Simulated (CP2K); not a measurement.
# C (Fd-3m) in CP2K: equation of state

Aim: energy against volume of C in PBE, for its equilibrium volume and stiffness.

Everything below comes from runs of CP2K 2026.2. Logs are shortened: lines on timing, memory, paths and dates and some standing lists are left out, and cuts for length are marked.

**The experiment to reproduce.**

From “Equation of state of cubic boron nitride at high pressures and temperatures”, 2007, arxiv:cond-mat/0702656, for a bulk crystal of C: bulk modulus 444.8 ± 0.8 GPa.

The results are compared with them further down.

**1. Starting point**

The structure is cubic, space group Fd-3m (No. 227). The conventional cell has a = 3.567 Å, b = 3.567 Å, c = 3.567 Å, α = 90.00°, β = 90.00°, γ = 90.00°. C (site symmetry -43m) has 4 C at 1.54 Å as nearest neighbours.

This isn't the form of C at room conditions, which is graphite.

**2. Single point, PBE, 5.67 Å³/atom**

c_eos.inp reads:

```
&GLOBAL
  PROJECT c_eos
  RUN_TYPE ENERGY_FORCE
  PRINT_LEVEL LOW
&END GLOBAL
&FORCE_EVAL
  METHOD QS
  STRESS_TENSOR ANALYTICAL
  &DFT
    BASIS_SET_FILE_NAME BASIS_MOLOPT_UZH
    POTENTIAL_FILE_NAME POTENTIAL_UZH
    &MGRID
      CUTOFF 450
      REL_CUTOFF 60
      NGRIDS 4
    &END MGRID
    &QS
      METHOD GPW
      EPS_DEFAULT 1.0E-10
    &END QS
    &KPOINTS
      SCHEME MONKHORST-PACK 13 13 13
      GAMMA_CENTERED T
      SYMMETRY T
      SYMMETRY_BACKEND SPGLIB
    &END KPOINTS
    &SCF
      SCF_GUESS ATOMIC
      EPS_SCF 1.0E-6
      MAX_SCF 100
      ADDED_MOS 10
      CHOLESKY OFF
      EPS_EIGVAL 1.0E-7
      &DIAGONALIZATION ON
        ALGORITHM STANDARD
      &END DIAGONALIZATION
      &MIXING ON
        METHOD BROYDEN_MIXING
        ALPHA 0.4
        BETA 1.5
        NBUFFER 8
      &END MIXING
      &SMEAR ON
        METHOD FERMI_DIRAC
        ELECTRONIC_TEMPERATURE [K] 580.226
      &END SMEAR
    &END SCF
    &XC
      &XC_FUNCTIONAL
        &GGA_X_PBE
        &END GGA_X_PBE
        &GGA_C_PBE
        &END GGA_C_PBE
      &END XC_FUNCTIONAL
    &END XC
    &PRINT
      &KPOINTS ON
      &END KPOINTS
      &MULLIKEN ON
      &END MULLIKEN
      &MO ON
        ENERGIES T
        OCCUPATION_NUMBERS T
        &EACH
          QS_SCF 0
        &END EACH
        ADD_LAST NUMERIC
      &END MO
    &END PRINT
  &END DFT
  &SUBSYS
    &CELL
      A 2.5220660407 0.0000000000 0.0000000000
      B 1.2610330204 2.1841732613 0.0000000000
      C 1.2610330204 0.7280577538 2.0592582991
      PERIODIC XYZ
    &END CELL
    &COORD
      SCALED
      C   0.7500000000 0.7500000000 0.7500000000
      C   0.5000000000 0.5000000000 0.5000000000
    &END COORD
    &KIND C
      BASIS_SET TZVP-MOLOPT-PBE-GTH-q4
      POTENTIAL GTH-PBE-q4
    &END KIND
    &PRINT
      &ATOMIC_COORDINATES ON
      &END ATOMIC_COORDINATES
      &CELL ON
      &END CELL
      &SYMMETRY ON
      &END SYMMETRY
    &END PRINT
  &END SUBSYS
  &PRINT
    &FORCES ON
    &END FORCES
    &STRESS_TENSOR ON
    &END STRESS_TENSOR
  &END PRINT
&END FORCE_EVAL
```

Potentials or basis: POTENTIAL_UZH C GTH-PBE-q4; TZVP-MOLOPT-PBE-GTH basis.

The run is started by

```sh
OMP_NUM_THREADS=1 cp2k.psmp -i c_eos.inp -o c_eos.out
```

c_eos.out:

```text

 CP2K| version string:                                       CP2K version 2026.2
 CP2K| Input file name                                                 c_eos.inp

 GLOBAL| Force Environment number                                              1
 GLOBAL| Basis set file name                                    BASIS_MOLOPT_UZH
 GLOBAL| Potential file name                                       POTENTIAL_UZH
 GLOBAL| MM Potential file name                                     MM_POTENTIAL
 GLOBAL| Coordinate file name                                      __STD_INPUT__
 GLOBAL| Method name                                                        CP2K
 GLOBAL| Project name                                                      c_eos
 GLOBAL| Run type                                                   ENERGY_FORCE
 GLOBAL| FFT library                                                       FFTW3
[... 8 lines left out ...]
 GLOBAL| CPU model name                                                  UNKNOWN

 CELL| Volume [angstrom^3]:                                            11.343690
 CELL| Vector a [angstrom]:       2.522     0.000     0.000   |a| =     2.522066
 CELL| Vector b [angstrom]:       1.261     2.184     0.000   |b| =     2.522066
 CELL| Vector c [angstrom]:       1.261     0.728     2.059   |c| =     2.522066
 CELL| Angle (b,c), alpha [degree]:                                    60.000000
 CELL| Angle (a,c), beta  [degree]:                                    60.000000
 CELL| Angle (a,b), gamma [degree]:                                    60.000000
 CELL| Numerically orthorhombic:                                              NO
 CELL| Periodicity                                                           XYZ

 CELL_REF| Volume [angstrom^3]:                                        11.343690
 CELL_REF| Vector a [angstrom     2.522     0.000     0.000   |a| =     2.522066
 CELL_REF| Vector b [angstrom     1.261     2.184     0.000   |b| =     2.522066
 CELL_REF| Vector c [angstrom     1.261     0.728     2.059   |c| =     2.522066
 CELL_REF| Angle (b,c), alpha [degree]:                                60.000000
 CELL_REF| Angle (a,c), beta  [degree]:                                60.000000
 CELL_REF| Angle (a,b), gamma [degree]:                                60.000000
 CELL_REF| Numerically orthorhombic:                                          NO
 CELL_REF| Periodicity                                                       XYZ

[... 8 lines left out ...]
 TOTAL NUMBERS AND MAXIMUM NUMBERS

  Total number of            - Atomic kinds:                                   1
                             - Atoms:                                          2
                             - Shell sets:                                     2
                             - Shells:                                        14
                             - Primitive Cartesian functions:                 10
                             - Cartesian basis functions:                     36
                             - Spherical basis functions:                     34

  Maximum angular momentum of- Orbital basis functions:                        2
                             - Local part of the GTH pseudopotential:          2
                             - Non-local part of the GTH pseudopotential:      0

 MODULE QUICKSTEP: ATOMIC COORDINATES IN ANGSTROM

   Atom Kind Element         X             Y             Z       Z(eff)     Mass
      1    1 C     6      3.783099      2.184173      1.544444   4.0000  12.0107
      2    1 C     6      2.522066      1.456116      1.029629   4.0000  12.0107

 Crystal Symmetry Information
       International Symbol:                                               Fd-3m
       Point Group Symbol:                                                  m-3m
       Schoenflies Symbol:                                                  Oh^7
       Number of Symmetry Operations:                                         48

 SCF PARAMETERS         Density guess:                                    ATOMIC
                        --------------------------------------------------------
                        max_scf:                                             100
                        max_scf_history:                                       0
                        max_diis:                                              4
[... 5 lines left out ...]
                        --------------------------------------------------------
                        level_shift [a.u.]:                             0.000000
                        added MOs                                        10    0
                        --------------------------------------------------------
                        Mixing method:                            BROYDEN_MIXING
[... 11 lines left out ...]
 *******************************************************************************
[... 38 lines left out ...]
     4 Broy./Diag. 0.40E+00    5.7     0.00319789       -11.3850603878 -1.45E-01
     5 Broy./Diag. 0.40E+00    5.6     0.00094357       -11.3799374434  5.12E-03
     6 Broy./Diag. 0.40E+00    5.6     0.00011965       -11.3797314473  2.06E-04
     7 Broy./Diag. 0.40E+00    5.6     0.00005042       -11.3796917137  3.97E-05
     8 Broy./Diag. 0.40E+00    5.5     0.00000611       -11.3796182886  7.34E-05
     9 Broy./Diag. 0.40E+00    5.5     0.00000257       -11.3796319045 -1.36E-05
    10 Broy./Diag. 0.40E+00    5.5     0.00000007       -11.3796351065 -3.20E-06

  *** SCF run converged in    10 steps ***

  Electronic density on regular grids:         -7.9999999998        0.0000000002
  Core density on regular grids:                7.9999999993       -0.0000000007
  Total charge density on r-space grids:       -0.0000000004
  Total charge density g-space grids:          -0.0000000004

  Overlap energy of the core charge distribution:               0.00000002388607
  Self energy of the core charge distribution:                -26.66343361667065
  Core Hamiltonian energy:                                      8.43947224718589
  Hartree energy:                                              10.40114928960275
  Exchange-correlation energy:                                 -3.55682305053308
  Electronic entropic energy:                                  -0.00000000000000
  Fermi energy:                                                 0.52179651465266

  Total energy:                                               -11.37963510652903
  Total energy (extrapolated to T->0):                        -11.37963510652903

 MO| EIGENVALUES AND OCCUPATION NUMBERS FOR K POINT 1
 MO|
 MO|  Index      Eigenvalue [a.u.]        Eigenvalue [eV]             Occupation
 MO|      1              -0.174077              -4.736872               2.000000
 MO|      2              -0.060462              -1.645262               2.000000
 MO|      3               0.313850               8.540294               2.000000
 MO|      4               0.313850               8.540294               2.000000
 MO|      5               0.740625              20.153419               0.000000
 MO|      6               0.740625              20.153421               0.000000
 MO|      7               0.751013              20.436105               0.000000
 MO|      8               1.036574              28.206601               0.000000
 MO|      9               1.235970              33.632453               0.000000
 MO|     10               1.452566              39.526339               0.000000
 MO|     11               1.639911              44.624252               0.000000
 MO|     12               1.639912              44.624269               0.000000
 MO|     13               2.051796              55.832195               0.000000
[... 263 lines left out ...]
 MO|      4               0.318651               8.670926               2.000000
 MO|      5               0.741354              20.173268               0.000000
 MO|      6               0.744508              20.259081               0.000000
 MO|      7               0.769859              20.948937               0.000000
 MO|      8               1.018815              27.723358               0.000000
 MO|      9               1.219267              33.177943               0.000000
 MO|     10               1.454149              39.569407               0.000000
 MO|     11               1.526650              41.542258               0.000000
 MO|     12               1.694835              46.118796               0.000000
 MO|     13               2.095048              57.009166               0.000000
 MO|     14               2.170164              59.053172               0.000000
 MO| Sum:                                                               8.000000
 MO| E(Fermi):            0.521797 a.u.         14.198805 eV
 MO| Band gap:            0.422703 a.u.         11.502342 eV

 [... the levels of further k-points ...]

 !-----------------------------------------------------------------------------!
                     Mulliken Population Analysis

 #  Atom  Element  Kind  Atomic population                           Net charge
       1     C        1          4.000000                             -0.000000
       2     C        1          4.000000                             -0.000000
 # Total charge                              8.000000                 -0.000000

 !-----------------------------------------------------------------------------!

 ENERGY| Total FORCE_EVAL ( QS ) energy [hartree]            -11.379634300120715

 FORCES| Atomic forces [hartree/bohr]
 FORCES|   Atom     x               y               z               |f|
 FORCES|      1  8.46333388E-09 -4.43876296E-08 -1.92622564E-08   4.91215249E-08
 FORCES|      2 -8.46333566E-09  4.43876298E-08  1.92622572E-08   4.91215257E-08
 FORCES| Sum    -1.78629084E-15  1.76532744E-16  8.33665179E-16
 FORCES| Total atomic force                                       1.97914032E-15

 STRESS| Analytical stress tensor [bar]
 STRESS|                        x                   y                   z
 STRESS|      x        3.81535179108E+04   2.02123291597E-02   4.58111028001E-02
 STRESS|      y        2.02123291597E-02   3.81532357113E+04   1.61002525832E+00
 STRESS|      z        4.58111028001E-02   1.61002525832E+00   3.81528822869E+04
 STRESS| 1/3 Trace                                             3.81532119697E+04
 STRESS| Determinant                                           5.55383937717E+13

 STRESS| Eigenvectors and eigenvalues of the analytical stress tensor [bar]
 STRESS|                        1                   2                   3
 STRESS| Eigenvalues   3.81514391004E+04   3.81535163246E+04   3.81546804840E+04
 STRESS|      x          -0.009923923921      0.999181288108      0.039220775473
 STRESS|      y          -0.667282618038     -0.035829390237      0.743942311244
 STRESS|      z           0.744738493297     -0.018788514841      0.667091873966
```

Run time: 67 s. Hardware: 1 thread of Arm Neoverse V1, shared host; peak memory 0.22 GiB.

What came out:

```
Free energy            : -309.6556 eV
Pressure               : 3.8 GPa
Band gap on the k mesh : 4.54 eV, indirect (least direct gap 5.69 eV)
```

Caveat: an odd mesh through Γ misses points on the zone boundary, where band edges often lie; the basis of atomic orbitals isn't converged, which shifts pressures, moduli and gaps.

**3. Single point, PBE, 5.56 Å³/atom (volume scaled by 0.98)**

Edit c_eos.inp of step 2 so:

```diff
@@ -11,2 +11,3 @@
     POTENTIAL_FILE_NAME POTENTIAL_UZH
+    WFN_RESTART_FILE_NAME previous-RESTART.kp
     &MGRID
@@ -27,3 +28,3 @@
     &SCF
-      SCF_GUESS ATOMIC
+      SCF_GUESS RESTART
       EPS_SCF 1.0E-6
@@ -72,5 +73,5 @@
     &CELL
-      A 2.5220660407 0.0000000000 0.0000000000
-      B 1.2610330204 2.1841732613 0.0000000000
-      C 1.2610330204 0.7280577538 2.0592582991
+      A 2.5051389130 0.0000000000 0.0000000000
+      B 1.2525694565 2.1695139387 0.0000000000
+      C 1.2525694565 0.7231713129 2.0454373572
       PERIODIC XYZ
```

Potentials or basis: POTENTIAL_UZH C GTH-PBE-q4; TZVP-MOLOPT-PBE-GTH basis.

The run is started by

```sh
OMP_NUM_THREADS=1 cp2k.psmp -i c_eos.inp -o c_eos.out
```

It took 72 s on 1 thread of Arm Neoverse V1, shared host; peak memory 0.22 GiB.

The run converged. Its results:

```yaml
Free_energy: -309.6437 eV
Pressure: 13.1 GPa
Band_gap_on_the_k_mesh: 4.59 eV, indirect (least direct gap 5.74 eV)
```

Caveat: an odd mesh through Γ misses points on the zone boundary, where band edges often lie; the basis of atomic orbitals isn't converged, which shifts pressures, moduli and gaps.

**4. Single point, PBE, 5.79 Å³/atom (volume scaled by 1.02)**

Edit c_eos.inp of step 3 so:

```diff
@@ -73,5 +73,5 @@
     &CELL
-      A 2.5051389130 0.0000000000 0.0000000000
-      B 1.2525694565 2.1695139387 0.0000000000
-      C 1.2525694565 0.7231713129 2.0454373572
+      A 2.5387689516 0.0000000000 0.0000000000
+      B 1.2693844758 2.1986384064 0.0000000000
+      C 1.2693844758 0.7328794688 2.0728961687
       PERIODIC XYZ
```

The run is started by

```sh
OMP_NUM_THREADS=1 cp2k.psmp -i c_eos.inp -o c_eos.out
```

It took 73 s on 1 thread of Arm Neoverse V1, shared host; peak memory 0.22 GiB.

Results (log left out):

```
Free energy            : -309.6549 eV
Pressure               : -4.7 GPa
Band gap on the k mesh : 4.50 eV, indirect (least direct gap 5.63 eV)
```

Caveat: an odd mesh through Γ misses points on the zone boundary, where band edges often lie; the basis of atomic orbitals isn't converged, which shifts pressures, moduli and gaps.

**5. Single point, PBE, 5.44 Å³/atom (volume scaled by 0.96)**

Edit c_eos.inp of step 4 so:

```diff
@@ -73,5 +73,5 @@
     &CELL
-      A 2.5387689516 0.0000000000 0.0000000000
-      B 1.2693844758 2.1986384064 0.0000000000
-      C 1.2693844758 0.7328794688 2.0728961687
+      A 2.4879798887 0.0000000000 0.0000000000
+      B 1.2439899444 2.1546537878 0.0000000000
+      C 1.2439899444 0.7182179293 2.0314270726
       PERIODIC XYZ
```

The run is started by

```sh
OMP_NUM_THREADS=1 cp2k.psmp -i c_eos.inp -o c_eos.out
```

Wall time 76 s (1 thread of Arm Neoverse V1, shared host); peak memory 0.22 GiB.

It converged, with:

```
Free energy            : -309.6180 eV
Pressure               : 23.3 GPa
Band gap on the k mesh : 4.64 eV, indirect (least direct gap 5.80 eV)
```

Caveat: an odd mesh through Γ misses points on the zone boundary, where band edges often lie; the basis of atomic orbitals isn't converged, which shifts pressures, moduli and gaps.

**6. Single point, PBE, 5.90 Å³/atom (volume scaled by 1.04)**

Edit c_eos.inp of step 5 so:

```diff
@@ -73,5 +73,5 @@
     &CELL
-      A 2.4879798887 0.0000000000 0.0000000000
-      B 1.2439899444 2.1546537878 0.0000000000
-      C 1.2439899444 0.7182179293 2.0314270726
+      A 2.5552549262 0.0000000000 0.0000000000
+      B 1.2776274631 2.2129156793 0.0000000000
+      C 1.2776274631 0.7376385598 2.0863569106
       PERIODIC XYZ
```

Potentials or basis: POTENTIAL_UZH C GTH-PBE-q4; TZVP-MOLOPT-PBE-GTH basis.

The run is started by

```sh
OMP_NUM_THREADS=1 cp2k.psmp -i c_eos.inp -o c_eos.out
```

It took 71 s on 1 thread of Arm Neoverse V1, shared host; peak memory 0.22 GiB.

The run converged. Its results:

| Quantity | Value |
| --- | --- |
| Free energy | -309.6427 eV |
| Pressure | -12.4 GPa |
| Band gap on the k mesh | 4.45 eV, indirect (least direct gap 5.58 eV) |

Caveat: an odd mesh through Γ misses points on the zone boundary, where band edges often lie; the basis of atomic orbitals isn't converged, which shifts pressures, moduli and gaps.

**7. Single point, PBE, 5.33 Å³/atom (volume scaled by 0.94)**

Edit c_eos.inp of step 6 so:

```diff
@@ -73,5 +73,5 @@
     &CELL
-      A 2.5552549262 0.0000000000 0.0000000000
-      B 1.2776274631 2.2129156793 0.0000000000
-      C 1.2776274631 0.7376385598 2.0863569106
+      A 2.4705808587 0.0000000000 0.0000000000
+      B 1.2352904294 2.1395857858 0.0000000000
+      C 1.2352904294 0.7131952620 2.0172208241
       PERIODIC XYZ
```

The run is started by

```sh
OMP_NUM_THREADS=1 cp2k.psmp -i c_eos.inp -o c_eos.out
```

Wall time 65 s (1 thread of Arm Neoverse V1, shared host); peak memory 0.21 GiB.

It converged, with:

```yaml
Free_energy: -309.5771 eV
Pressure: 34.6 GPa
Band_gap_on_the_k_mesh: 4.69 eV, indirect (least direct gap 5.86 eV)
```

Caveat: an odd mesh through Γ misses points on the zone boundary, where band edges often lie; the basis of atomic orbitals isn't converged, which shifts pressures, moduli and gaps.

**8. Single point, PBE, 6.01 Å³/atom (volume scaled by 1.06)**

Edit c_eos.inp of step 7 so:

```diff
@@ -73,5 +73,5 @@
     &CELL
-      A 2.4705808587 0.0000000000 0.0000000000
-      B 1.2352904294 2.1395857858 0.0000000000
-      C 1.2352904294 0.7131952620 2.0172208241
+      A 2.5715308741 0.0000000000 0.0000000000
+      B 1.2857654371 2.2270110636 0.0000000000
+      C 1.2857654371 0.7423370212 2.0996461664
       PERIODIC XYZ
```

The run is started by

```sh
OMP_NUM_THREADS=1 cp2k.psmp -i c_eos.inp -o c_eos.out
```

It took 71 s on 1 thread of Arm Neoverse V1, shared host; peak memory 0.22 GiB.

It converged, with:

```
Free energy            : -309.6201 eV
Pressure               : -19.4 GPa
Band gap on the k mesh : 4.41 eV, indirect (least direct gap 5.53 eV)
```

Caveat: an odd mesh through Γ misses points on the zone boundary, where band edges often lie; the basis of atomic orbitals isn't converged, which shifts pressures, moduli and gaps.

**9. Equation of state, PBE**

Potentials or basis: POTENTIAL_UZH C GTH-PBE-q4; TZVP-MOLOPT-PBE-GTH basis.

No new run: the results of the series are fitted here.

Results:

```yaml
Equilibrium_volume: 5.72 Å³/atom
Bulk_modulus: 430 GPa
Pressure_derivative_of_the_bulk_modulus: 3.7
```

Energy against volume, from the lowest point:
```csv
volume (Å³/atom),energy (meV/atom)
5.332,39.22
5.445,18.79
5.558,5.93
5.672,0.00
5.785,0.35
5.899,6.43
6.012,17.74
```

Caveat: the basis of atomic orbitals isn't converged, which shifts pressures, moduli and gaps.

**10. How close it comes**

Step 9. A measured bulk modulus of C is 444.8 GPa (quoted in “Equation of state of cubic boron nitride at high pressures and temperatures”, 2007, arxiv:cond-mat/0702656); the calculated 430 GPa misses it by -3.4 %. 3 values of this kind are on record (442 to 444.8 GPa); this one was drawn at random among those near their median, those with a stated uncertainty first. The fit is for a static lattice scaled at fixed shape and fixed fractional positions.
